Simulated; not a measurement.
Set up this calculation, as the native input.

```yaml
Task: single point
Functional: PBE
Potentials_or_basis: all-electron LAPW, scalar-relativistic
Cutoff: 354 eV (chosen from the basis error)
Basis_error_allowed: 0.001 eV/atom
k_mesh: 9 × 9 × 9
Occupations: fermi-dirac, width 0.05 eV
Spin: no spin polarisation
```

Crystal: ZrO2.

```
Zr O
1.0
    -2.00760    2.00760    5.34589
     2.00760   -2.00760    5.34589
     2.00760    2.00760   -5.34589
Zr O
2 4
Cartesian
  0.0000 2.0076 2.6729
  0.0000 0.0000 0.0000
  0.0000 2.0076 0.5174
  0.0000 2.0076 4.8285
  0.0000 0.0000 2.1555
  0.0000 0.0000 8.5362
```

Measurements of this composition are mostly on another form, of space group No. 14.

These files were run (other wordings do the same):

input.yaml

```yaml
crystal:
  lattice:
    - [-2.0076021864, 2.0076021864, 5.3458867283]
    - [2.0076021864, -2.0076021864, 5.3458867283]
    - [2.0076021864, 2.0076021864, -5.3458867283]
  atoms:
    - { symbol: Zr, position: [0.75, 0.25, 0.5] }
    - { symbol: Zr, position: [0.0, 0.0, 0.0] }
    - { symbol: O, position: [0.54839247, 0.04839247, 0.5] }
    - { symbol: O, position: [0.95160753, 0.45160753, 0.5] }
    - { symbol: O, position: [0.20160753, 0.20160753, 0.0] }
    - { symbol: O, position: [0.79839247, 0.79839247, 0.0] }
kpoints:
  mp_grid: { grid: [9, 9, 9] }
scf:
  occupations: { method: fermi_dirac, width: 0.05 }
hamiltonian:
  xc: pbe
  pseudopotentials: { kind: all_electron, lapw: { basis_error: 0.001 } }
output:
  forces: true
  stress: true
  eigenvalues: true
  populations: true
```

Potentials or basis: all-electron LAPW, scalar-relativistic.

Run with:

```sh
$ dft run input.yaml --threads 4 --pin off --max-ram 12288MiB --backend cpu --events-out ev --progress --plain --runs-dir out
```

It gave:

```yaml
Pressure: 2.5 GPa
Largest_force: 0.017 eV/Å
Band_gap_on_the_k_mesh: 3.94 eV, indirect (least direct gap 4.15 eV)
Loewdin_charges: Zr +1.49; O -0.70 e
```

Caveat: an odd mesh through Γ misses points on the zone boundary, where band edges often lie.

Wall time 53 s on 4 threads of AMD EPYC 7R43 64-Core Processor (Zen 3) (shared host), peak memory 1.1 GiB.
